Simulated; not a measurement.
Run times of several calculations on TlPF6

Cell: 32 atoms, space group Pa-3, a = 7.940 Å, b = 7.940 Å, c = 7.940 Å, α = 90.00°, β = 90.00°, γ = 90.00°.

All runs are DFT with the program on 1 thread of Arm Neoverse V2 (aarch64; 8 cores open to the job, memory cap 3.0 GiB, no GPU), a shared host.

Task: Rank the runs by wall time, shortest first.
A. single point, PBE, 420 eV, 3×3×3 k-points, smearing 0.02 eV
B. relaxation of the ions, PBE, 420 eV, 3×3×3 k-points, smearing 0.02 eV
C. single point at relaxed positions, r2SCAN, 500 eV, 3×3×3 k-points, smearing 0.02 eV

Result: A (31 s, 0.89 GiB), C (53 s, 1.7 GiB), B (74 s, 0.9 GiB).
